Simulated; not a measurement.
Wanted: the native input for a run.

| Property | Result |
| --- | --- |
| Task | single point |
| Functional | HF |
| Potentials or basis | built-in PAW |
| Cutoff | 420 eV (not typed: the program's choice for these potentials) |
| k mesh | 5 × 5 × 5 |
| Occupations | fermi-dirac, width 0.05 eV |
| Spin | no spin polarisation |

CuPd (Skaergaardite):

```
Pd Cu
1.0
     2.98800    0.00000    0.00000
     0.00000    2.98800    0.00000
     0.00000    0.00000    2.98800
Pd Cu
1 1
Direct
  0.50000 0.50000 0.50000
  0.00000 0.00000 0.00000
```

One way to write it, as run:

input

```
crystal:
  lattice:
    - [2.988, 0.0, 0.0]
    - [0.0, 2.988, 0.0]
    - [0.0, 0.0, 2.988]
  atoms:
    - { symbol: Pd, position: [0.5, 0.5, 0.5] }
    - { symbol: Cu, position: [0.0, 0.0, 0.0] }
hamiltonian:
  xc: hf
  pseudopotentials: { kind: paw }
kpoints:
  mp_grid: { grid: [5, 5, 5] }
scf:
  occupations: { method: fermi_dirac, width: 0.05 }
output:
  forces: true
  stress: true
  eigenvalues: true
```

Results of the run:

* Pressure: 22.7 GPa
* Band gap on the k mesh: none (metal or under the smearing width)

Caveat: the k mesh is coarse (spacing up to 0.42 Å⁻¹), so the values aren't converged, least of all with exact exchange; so large a pressure means that the cell lies far from this level's equilibrium, or that cutoff or potentials fall short; the pressure holds a Pulay correction of +2.3 GPa for the finite cutoff; the PAW data sets come from PBE, with cores solved anew for the run's functional, which leaves a small shift of forces and pressure; the thresholds are loose for stress.

Wall time 11 s on 1 × NVIDIA H100 80GB HBM3 with 2 threads of AMD EPYC 7R13 Processor (Zen 3), on a shared host, peak memory 1.8 GiB.
